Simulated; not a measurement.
**Nb₂N: a line through a two-coordinate scan**

Aim: follow the energy of Nb2N (P-3m1, No. 164; 3 atoms in the cell) along one coordinate, lattice constant c, with the other held at lattice constant a (and b) = 2.965 Å.

Program: an electronic-structure code. Level of theory: DFT PBE, scalar-relativistic, plane waves, PAW. These are calculated values, not measurements.

71 further runs of the same task are left out: 71 set aside as unsound or not needed.

### 1 The structure to begin with

The structure is trigonal, space group P-3m1 (No. 164). Conventional cell: a = 3.141 Å, b = 3.141 Å, c = 4.846 Å, α = 90.00°, β = 90.00°, γ = 120.00°. Around Nb (site symmetry 3m) lie 3 N at 2.17 Å. N (site symmetry -3m) is surrounded by 6 Nb at 2.17 Å.

Coordinates:

```xyz
3
Lattice="3.1410 0.0000 0.0000 -1.5705 2.7202 0.0000 0.0000 0.0000 4.8459" Properties=species:S:1:pos:R:3 pbc="T T T"
Nb    1.5705    0.9067    1.2278
Nb    0.0000    1.8134    3.6181
N     0.0000    0.0000    2.4230
```

It goes back to an entry of the Materials Project, which need not be the stable form.

It is the result of an earlier relaxation at this level (volume 13.80 Å³/atom; gap on the mesh: none (metal)).

### 2 Plan of the line

The energy is mapped over the lattice constants a and c of the conventional cell.

First coordinate, lattice constant a (and b): 11 values from 2.921 to 3.361 Å. Second coordinate, lattice constant c: 11 values from 4.604 to 5.088 Å.

Nothing else is relaxed (fractional coordinates fixed). Energies count from the relaxed crystal. Points are written as (first, second).

### 3 The run at (2.965 Å, 4.604 Å)

Input file input.yaml:

```yaml
crystal:
  lattice:
    - [2.9651, 0.0, 0.0]
    - [-1.48255, 2.5678519248, 0.0]
    - [0.0, 0.0, 4.6036]
  atoms:
    - { symbol: Nb, position: [0.6666666667, 0.3333333333, 0.2533698417] }
    - { symbol: Nb, position: [0.3333333333, 0.6666666667, 0.7466301583] }
    - { symbol: "N", position: [0.0, 0.0, 0.5] }
basis:
  ecutwfc: 520.0
kpoints:
  mp_grid: { grid: [15, 15, 8] }
hamiltonian:
  xc: pbe
scf:
  occupations: { method: gaussian, width: 0.15 }
output:
  forces: true
  stress: true
  eigenvalues: true
```

Command:

```
dft run input.yaml --threads 2 --pin off --max-ram 4096MiB --backend cpu --events-out ev --progress --plain --runs-dir out
```

The log of the run (excerpt; [...] marks lines left out):

```text
Warning: RAYON_NUM_THREADS=2 ignored (pool sized by the plan → 2); use --threads N
[...]
Pseudopotentials: kind: paw
Pseudopotential: Nb, paw, valence charge 13, recommended cutoff 420 eV (normal), Nb.paw
Pseudopotential: N, paw, valence charge 5, recommended cutoff 420 eV (normal), N.paw
Functional definition: PBE
[...]
Crystal: 3 atoms, lattice volume = 35.052 Å³
Basis set: ecut = 520 eV, 953 PW (Γ), exchange–correlation on 48×48×72 points (8 copies of the dense FFT grid, shifted against one another)
Bands: 20, of which v1, the nominal top of the filled ones, is band 16 counted from 1 (15 counted from 0)
Symmetry: 12 space group operations
Space group: P-3m1 (ITA 164), of the structure as read, at distance tolerance 3.3e-5 Å
k-points: 192 of 1800
[...]
SCF iter   1: F=—  HF=-9489.990780 eV  |F-HF|=—  |Δ(HF+E_count)|=         —  Δρ=7.49e-3  dr2=1.34e-2  ethr=1.77e-3  ⟨swp⟩=5.0  Hψ=17073  notcnv=0
[...]
SCF iter   6: F=-9489.987254 eV  HF=-9489.987254 eV  |F-HF|=8.33e-9  |Δ(HF+E_count)|=   1.73e-7  Δρ=1.70e-5  dr2=3.90e-8  ethr=3.23e-10  ⟨swp⟩=6.5  Hψ=17067  notcnv=0
[...]
SCF converged after 6 iterations
Free energy (F): -9489.987254 eV
[...]
E sigma→0 (E₀):  -9489.982199 eV
Entropy (-TS):   -0.010109 eV (-3.370 meV/atom)
Fermi energy:    21.773992 eV
[...]
--- Forces (eV/Å), atoms counted from 1 ---
  atom   1  Nb    -0.00000000     0.00000000    -1.80349629
  atom   2  Nb     0.00000000    -0.00000000     1.80349629
  atom   3  N     -0.00000000     0.00000000     0.00000000
[...]
--- Stress (GPa, compression-positive) ---
       61.568362       0.000000       0.000000
        0.000000      61.568362       0.000000
        0.000000       0.000000      58.182892
  P = ⅓ Tr σ = 60.4399 GPa (604.399 kbar)
--- Band table (eV; the first three rows and the last of 192) ---
  k-point 0: bands = ["-33.5117", "-33.1652", "-10.6401", "-9.1159", "-9.1159", "-8.8951", "-8.8951", "-8.6886", "4.9517", "13.4083", "15.0325", "15.0325", "18.7391", "21.1630", "21.3519", "21.3519", "21.9668", "21.9668", "22.5145", "23.2753"]
[...]
```

It took 4 s on 2 threads of Intel Xeon Platinum 8259CL at 2.50GHz (Skylake/Cascade Lake), shared host; peak memory 0.49 GiB.

On the map this point reads 346 meV/atom.

### 4 Grid point (2.965 Å, 4.652 Å)

input.yaml, as its differences from that of step 3:

```diff
@@ -4,3 +4,3 @@
     - [-1.48255, 2.5678519248, 0.0]
-    - [0.0, 0.0, 4.6036]
+    - [0.0, 0.0, 4.6521]
   atoms:
```

Command:

```
dft run input.yaml --threads 2 --pin off --max-ram 4096MiB --backend cpu --events-out ev --progress --plain --runs-dir out
```

The log of the run (excerpt; [...] marks lines left out):

```text
[...]
SCF converged after 6 iterations
Free energy (F): -9490.113278 eV
[...]
E sigma→0 (E₀):  -9490.107997 eV
Entropy (-TS):   -0.010562 eV (-3.521 meV/atom)
Fermi energy:    21.540405 eV
[...]
--- Forces (eV/Å), atoms counted from 1 ---
  atom   1  Nb    -0.00000000    -0.00000000    -1.73775986
  atom   2  Nb     0.00000000     0.00000000     1.73775986
  atom   3  N      0.00000000     0.00000000     0.00000000
[...]
--- Stress (GPa, compression-positive) ---
       57.630251       0.000000       0.000000
        0.000000      57.630251      -0.000000
        0.000000      -0.000000      51.234429
  P = ⅓ Tr σ = 55.4983 GPa (554.983 kbar)
--- Band table (eV; the first three rows and the last of 192) ---
  k-point 0: bands = ["-33.7665", "-33.4456", "-10.8530", "-9.3668", "-9.3668", "-9.1636", "-9.1636", "-8.9910", "4.7243", "13.2287", "14.8883", "14.8883", "18.4492", "20.8110", "21.1205", "21.1205", "21.7865", "21.7865", "22.2655", "23.0114"]
[...]
```

Run time: 3.7 s. Hardware: 2 threads of Intel Xeon Platinum 8259CL at 2.50GHz (Skylake/Cascade Lake), shared host; peak memory 0.46 GiB.

Energy on the map's scale: 304 meV/atom.

### 5 Variant: pseudopotentials.kind paw, pseudopotentials.source jth, chi_scale 0.3, ecutwfc left out

input.yaml, as its differences from that of step 4:

```diff
@@ -9,4 +9,2 @@
     - { symbol: "N", position: [0.0, 0.0, 0.5] }
-basis:
-  ecutwfc: 520.0
 kpoints:
@@ -15,7 +13,9 @@
   xc: pbe
+  pseudopotentials: { kind: paw, source: jth }
 scf:
   occupations: { method: gaussian, width: 0.15 }
+  initial_density: { chi_scale: 0.3 }
 output:
   forces: true
+  eigenvalues: true
   stress: true
-  eigenvalues: true
```

Command:

```
dft run input.yaml --threads 2 --pin off --max-ram 4096MiB --backend cpu --events-out ev --progress --plain --runs-dir out
```

The log of the run (excerpt; [...] marks lines left out):

```text
Warning: <dir> the checks of this Nb dataset prove no rule for summing its radial tables, as where they were carried onto another mesh than they were made on, and Gregory's rule is taken, under which a leading mesh point left out moves its sums only by what lay on the interval it spanned. [...]
Warning: <dir> the checks of this N dataset prove no rule for summing its radial tables, as where they were carried onto another mesh than they were made on, and Gregory's rule is taken, under which a leading mesh point left out moves its sums only by what lay on the interval it spanned. [...]
Warning: RAYON_NUM_THREADS=2 ignored (pool sized by the plan → 2); use --threads N
[...]
[... 1 set-up line as earlier in the session ...]
Pseudopotential: Nb, paw, valence charge 13, recommended cutoff 1170 eV (normal), Nb.paw
Pseudopotential: N, paw, valence charge 5, recommended cutoff 1320 eV (normal), N.paw
[... 1 set-up line as earlier in the session ...]
[...]
Crystal: 3 atoms, lattice volume = 35.421 Å³
Basis set: ecut = 1320 eV, 3861 PW (Γ), exchange–correlation on 72×72×120 points (8 copies of the dense FFT grid, shifted against one another)
Bands: 20, of which v1, the nominal top of the filled ones, is band 16 counted from 1 (15 counted from 0)
[... 2 set-up lines as earlier in the session ...]
k-points: 192 of 1800
[...]
SCF iter   1: F=—  HF=-9489.681736 eV  |F-HF|=—  |Δ(HF+E_count)|=         —  Δρ=2.23e-1  dr2=4.21e1  ethr=3.10e-3  ⟨swp⟩=6.1  Hψ=22322  notcnv=0
[...]
SCF iter   8: F=-9481.377930 eV  HF=-9481.377930 eV  |F-HF|=1.72e-8  |Δ(HF+E_count)|=   7.48e-8  Δρ=1.30e-5  dr2=3.44e-8  ethr=3.23e-10  ⟨swp⟩=8.0  Hψ=25780  notcnv=0
[...]
SCF converged after 8 iterations
Free energy (F): -9481.377930 eV
[...]
E sigma→0 (E₀):  -9481.372644 eV
Entropy (-TS):   -0.010572 eV (-3.524 meV/atom)
Fermi energy:    21.226750 eV
[...]
--- Forces (eV/Å), atoms counted from 1 ---
  atom   1  Nb     0.00000000    -0.00000000    -1.72891835
  atom   2  Nb     0.00000000     0.00000000     1.72891835
  atom   3  N      0.00000000     0.00000000     0.00000000
[...]
--- Stress (GPa, compression-positive) ---
       57.262409       0.000000       0.000000
        0.000000      57.262409      -0.000000
        0.000000      -0.000000      50.868731
  P = ⅓ Tr σ = 55.1312 GPa (551.312 kbar)
--- Band table (eV; the first three rows and the last of 192) ---
  k-point 0: bands = ["-34.1002", "-33.7805", "-11.1792", "-9.6971", "-9.6971", "-9.4929", "-9.4929", "-9.3208", "4.4036", "12.9137", "14.5732", "14.5732", "18.1417", "20.4956", "20.8045", "20.8045", "21.4695", "21.4695", "21.9539", "22.7039"]
[...]
```

Run time: 17 s. Hardware: 2 threads of Intel Xeon Platinum 8259CL at 2.50GHz (Skylake/Cascade Lake), shared host; peak memory 0.85 GiB.

```
    run     ending   energy change  pressure (GPa)  gap (eV)  force (eV/Å)  cycles   time
 step 4  converged               -            55.5      0.00          1.74       6  3.7 s
variant  converged  not comparable            55.1      0.00          1.73       8   17 s
```

A change of potentials puts the total energy on another scale; the pressure goes from 55.5 to 55.1 GPa. The cutoff changed too. Cost: 8 SCF cycles against 6, 17 s against 3.7 s.

### 6 Grid point (2.965 Å, 4.701 Å)

input.yaml, as its differences from that of step 4:

```diff
@@ -4,3 +4,3 @@
     - [-1.48255, 2.5678519248, 0.0]
-    - [0.0, 0.0, 4.6521]
+    - [0.0, 0.0, 4.7006]
   atoms:
```

Command:

```
dft run input.yaml --threads 2 --pin off --max-ram 4096MiB --backend cpu --events-out ev --progress --plain --runs-dir out
```

The log of the run (excerpt; [...] marks lines left out):

```text
[...]
SCF converged after 6 iterations
Free energy (F): -9490.223739 eV
[...]
E sigma→0 (E₀):  -9490.218045 eV
Entropy (-TS):   -0.011389 eV (-3.796 meV/atom)
Fermi energy:    21.309889 eV
[...]
--- Forces (eV/Å), atoms counted from 1 ---
  atom   1  Nb    -0.00000000     0.00000000    -1.67103344
  atom   2  Nb     0.00000000    -0.00000000     1.67103344
  atom   3  N      0.00000000     0.00000000     0.00000000
[...]
--- Stress (GPa, compression-positive) ---
       53.856732      -0.000000       0.000000
       -0.000000      53.856732       0.000000
        0.000000       0.000000      44.686494
  P = ⅓ Tr σ = 50.8000 GPa (508.000 kbar)
--- Band table (eV; the first three rows and the last of 192) ---
  k-point 0: bands = ["-34.0179", "-33.7210", "-11.0635", "-9.6144", "-9.6144", "-9.4275", "-9.4275", "-9.2878", "4.5019", "13.0525", "14.7487", "14.7487", "18.1652", "20.4690", "20.8910", "20.8910", "21.6107", "21.6107", "22.0178", "22.7514"]
[...]
```

Run time: 3.8 s. Hardware: 2 threads of Intel Xeon Platinum 8259CL at 2.50GHz (Skylake/Cascade Lake), shared host; peak memory 0.48 GiB.

Energy on the map's scale: 267 meV/atom.

### 7 Changed: xc lda, mixing.algorithm anderson, mixing.beta 0.05, mixing.ndim 2, ecutwfc left out

input.yaml, as its differences from that of step 6:

```diff
@@ -9,4 +9,2 @@
     - { symbol: "N", position: [0.0, 0.0, 0.5] }
-basis:
-  ecutwfc: 520.0
 kpoints:
@@ -14,8 +12,9 @@
 hamiltonian:
-  xc: pbe
+  xc: lda
 scf:
   occupations: { method: gaussian, width: 0.15 }
+  mixing: { algorithm: anderson, beta: 0.05, ndim: 2 }
 output:
   forces: true
+  eigenvalues: true
   stress: true
-  eigenvalues: true
```

Command:

```
dft run input.yaml --threads 2 --pin off --max-ram 4096MiB --backend cpu --events-out ev --progress --plain --runs-dir out
```

The log of the run (excerpt; [...] marks lines left out):

```text
Warning: RAYON_NUM_THREADS=2 ignored (pool sized by the plan → 2); use --threads N
[...]
[... 3 set-up lines as earlier in the session ...]
Functional definition: SPW92
[...]
Crystal: 3 atoms, lattice volume = 35.790 Å³
Basis set: ecut = 420 eV, 687 PW (Γ)
Bands: 20, of which v1, the nominal top of the filled ones, is band 16 counted from 1 (15 counted from 0)
[... 2 set-up lines as earlier in the session ...]
k-points: 192 of 1800
[...]
SCF iter   1: F=—  HF=-9261.558984 eV  |F-HF|=—  |Δ(HF+E_count)|=         —  Δρ=1.07e-2  dr2=2.10e-2  ethr=1.77e-3  ⟨swp⟩=5.0  Hψ=16889  notcnv=0
[...]
Free energy (F): -9261.552412 eV
[...]
E sigma→0 (E₀):  -9261.546743 eV
Entropy (-TS):   -0.011338 eV (-3.779 meV/atom)
Fermi energy:    21.000296 eV
[...]
--- Forces (eV/Å), atoms counted from 1 ---
  atom   1  Nb    -0.00000000     0.00000000    -1.21874840
  atom   2  Nb     0.00000000    -0.00000000     1.21874840
  atom   3  N      0.00000000     0.00000000     0.00000000
[...]
--- Stress (GPa, compression-positive) ---
       39.593631       0.000000       0.000000
        0.000000      39.593631       0.000000
        0.000000       0.000000      30.338634
  P = ⅓ Tr σ = 36.5086 GPa (365.086 kbar)
--- Band table (eV; the first three rows and the last of 192) ---
  k-point 0: bands = ["-34.1681", "-33.8677", "-11.2766", "-9.8162", "-9.8162", "-9.6271", "-9.6271", "-9.4873", "4.4344", "12.7438", "14.4494", "14.4494", "17.9413", "20.1512", "20.5682", "20.5682", "21.2930", "21.2930", "21.7344", "22.4433"]
[...]
```

Run time: 7 s. Hardware: 2 threads of Intel Xeon Platinum 8259CL at 2.50GHz (Skylake/Cascade Lake), shared host; peak memory 0.43 GiB.

```
    run     ending   energy change  pressure (GPa)  gap (eV)  force (eV/Å)  cycles   time
 step 6  converged               -            50.8      0.00          1.67       6  3.8 s
variant  converged  not comparable            36.5      0.00          1.22      29    7 s
```

Total energies don't compare across a change of functional; the pressure goes from 50.8 to 36.5 GPa and the largest force goes from 1.67 to 1.22 eV/Å. The cutoff changed too. Cost: 29 SCF cycles against 6, 7 s against 3.8 s.

### 8 Point (2.965 Å, 4.749 Å)

input.yaml, as its differences from that of step 6:

```diff
@@ -4,3 +4,3 @@
     - [-1.48255, 2.5678519248, 0.0]
-    - [0.0, 0.0, 4.7006]
+    - [0.0, 0.0, 4.749]
   atoms:
```

Command:

```
dft run input.yaml --threads 2 --pin off --max-ram 4096MiB --backend cpu --events-out ev --progress --plain --runs-dir out
```

The log of the run (excerpt; [...] marks lines left out):

```text
[...]
SCF converged after 6 iterations
Free energy (F): -9490.319428 eV
[...]
E sigma→0 (E₀):  -9490.313219 eV
Entropy (-TS):   -0.012417 eV (-4.139 meV/atom)
Fermi energy:    21.082083 eV
[...]
--- Forces (eV/Å), atoms counted from 1 ---
  atom   1  Nb    -0.00000000    -0.00000000    -1.60657304
  atom   2  Nb     0.00000000     0.00000000     1.60657304
  atom   3  N     -0.00000000     0.00000000     0.00000000
[...]
--- Stress (GPa, compression-positive) ---
       50.220873       0.000000       0.000000
        0.000000      50.220873      -0.000000
        0.000000       0.000000      38.589817
  P = ⅓ Tr σ = 46.3439 GPa (463.439 kbar)
--- Band table (eV; the first three rows and the last of 192) ---
  k-point 0: bands = ["-34.2657", "-33.9909", "-11.2712", "-9.8583", "-9.8583", "-9.6864", "-9.6864", "-9.5787", "4.2851", "12.8800", "14.6139", "14.6139", "17.8876", "20.1373", "20.6644", "20.6644", "21.4391", "21.4391", "21.7720", "22.4956"]
[...]
```

Wall time 3.7 s (2 threads of Intel Xeon Platinum 8259CL at 2.50GHz (Skylake/Cascade Lake), shared host); peak memory 0.48 GiB.

Energy on the map's scale: 235 meV/atom.

### 9 Point (2.965 Å, 4.798 Å)

input.yaml, as its differences from that of step 8:

```diff
@@ -4,3 +4,3 @@
     - [-1.48255, 2.5678519248, 0.0]
-    - [0.0, 0.0, 4.749]
+    - [0.0, 0.0, 4.7975]
   atoms:
```

Command:

```
dft run input.yaml --threads 2 --pin off --max-ram 4096MiB --backend cpu --events-out ev --progress --plain --runs-dir out
```

The log of the run (excerpt; [...] marks lines left out):

```text
Warning: RAYON_NUM_THREADS=2 ignored (pool sized by the plan → 2); use --threads N
[...]
[... 4 set-up lines as earlier in the session ...]
[...]
Crystal: 3 atoms, lattice volume = 36.528 Å³
Basis set: ecut = 520 eV, 989 PW (Γ), exchange–correlation on 48×48×72 points (8 copies of the dense FFT grid, shifted against one another)
Bands: 20, of which v1, the nominal top of the filled ones, is band 16 counted from 1 (15 counted from 0)
[... 2 set-up lines as earlier in the session ...]
k-points: 192 of 1800
[...]
SCF iter   1: F=—  HF=-9490.404480 eV  |F-HF|=—  |Δ(HF+E_count)|=         —  Δρ=6.66e-3  dr2=1.07e-2  ethr=1.77e-3  ⟨swp⟩=5.0  Hψ=16879  notcnv=0
[...]
SCF iter   6: F=-9490.401735 eV  HF=-9490.401735 eV  |F-HF|=7.93e-9  |Δ(HF+E_count)|=   4.65e-8  Δρ=5.80e-6  dr2=1.52e-8  ethr=3.23e-10  ⟨swp⟩=5.3  Hψ=14004  notcnv=0
[...]
SCF converged after 6 iterations
Free energy (F): -9490.401735 eV
[...]
E sigma→0 (E₀):  -9490.395063 eV
Entropy (-TS):   -0.013344 eV (-4.448 meV/atom)
Fermi energy:    20.854248 eV
[...]
--- Forces (eV/Å), atoms counted from 1 ---
  atom   1  Nb     0.00000000     0.00000000    -1.54798842
  atom   2  Nb     0.00000000    -0.00000000     1.54798842
  atom   3  N      0.00000000     0.00000000     0.00000000
[...]
--- Stress (GPa, compression-positive) ---
       46.702103       0.000000       0.000000
        0.000000      46.702103       0.000000
        0.000000       0.000000      32.893750
  P = ⅓ Tr σ = 42.0993 GPa (420.993 kbar)
--- Band table (eV; the first three rows and the last of 192) ---
  k-point 0: bands = ["-34.5109", "-34.2567", "-11.4772", "-10.0995", "-10.0995", "-9.9416", "-9.9416", "-9.8649", "4.0727", "12.7104", "14.4831", "14.4831", "17.6151", "19.8142", "20.4398", "20.4398", "21.2703", "21.2703", "21.5268", "22.2428"]
[...]
```

Wall time 3.7 s (2 threads of Intel Xeon Platinum 8259CL at 2.50GHz (Skylake/Cascade Lake), shared host); peak memory 0.49 GiB.

On the map this point reads 208 meV/atom.

### 10 The run at (2.965 Å, 4.846 Å)

input.yaml, as its differences from that of step 9:

```diff
@@ -4,3 +4,3 @@
     - [-1.48255, 2.5678519248, 0.0]
-    - [0.0, 0.0, 4.7975]
+    - [0.0, 0.0, 4.8459414478]
   atoms:
```

Command:

```
dft run input.yaml --threads 2 --pin off --max-ram 4096MiB --backend cpu --events-out ev --progress --plain --runs-dir out
```

The log of the run (excerpt; [...] marks lines left out):

```text
Warning: RAYON_NUM_THREADS=2 ignored (pool sized by the plan → 2); use --threads N
[...]
[... 4 set-up lines as earlier in the session ...]
[...]
Crystal: 3 atoms, lattice volume = 36.897 Å³
Basis set: ecut = 520 eV, 1003 PW (Γ), exchange–correlation on 48×48×80 points (8 copies of the dense FFT grid, shifted against one another)
Bands: 20, of which v1, the nominal top of the filled ones, is band 16 counted from 1 (15 counted from 0)
[... 2 set-up lines as earlier in the session ...]
k-points: 192 of 1800
[...]
SCF iter   1: F=—  HF=-9490.473909 eV  |F-HF|=—  |Δ(HF+E_count)|=         —  Δρ=6.54e-3  dr2=1.04e-2  ethr=1.77e-3  ⟨swp⟩=5.0  Hψ=16856  notcnv=0
[...]
SCF iter   6: F=-9490.471237 eV  HF=-9490.471237 eV  |F-HF|=7.04e-9  |Δ(HF+E_count)|=   3.44e-8  Δρ=5.85e-6  dr2=1.45e-8  ethr=3.23e-10  ⟨swp⟩=5.2  Hψ=13762  notcnv=0
[...]
SCF converged after 6 iterations
Free energy (F): -9490.471237 eV
[...]
E sigma→0 (E₀):  -9490.464228 eV
Entropy (-TS):   -0.014018 eV (-4.673 meV/atom)
Fermi energy:    20.626071 eV
[...]
--- Forces (eV/Å), atoms counted from 1 ---
  atom   1  Nb    -0.00000000    -0.00000000    -1.49713205
  atom   2  Nb     0.00000000     0.00000000     1.49713205
  atom   3  N      0.00000000     0.00000000     0.00000000
[...]
--- Stress (GPa, compression-positive) ---
       43.338446      -0.000000       0.000000
        0.000000      43.338446      -0.000000
        0.000000      -0.000000      27.536732
  P = ⅓ Tr σ = 38.0712 GPa (380.712 kbar)
--- Band table (eV; the first three rows and the last of 192) ---
  k-point 0: bands = ["-34.7528", "-34.5177", "-11.6809", "-10.3374", "-10.3374", "-10.1922", "-10.1922", "-10.1459", "3.8654", "12.5441", "14.3566", "14.3566", "17.3485", "19.5007", "20.2183", "20.2183", "21.1045", "21.1045", "21.2831", "21.9940"]
[...]
```

Run time: 4 s. Hardware: 2 threads of Intel Xeon Platinum 8259CL at 2.50GHz (Skylake/Cascade Lake), shared host; peak memory 0.49 GiB.

On the map this point reads 184 meV/atom.

[end of part 1 of 2]
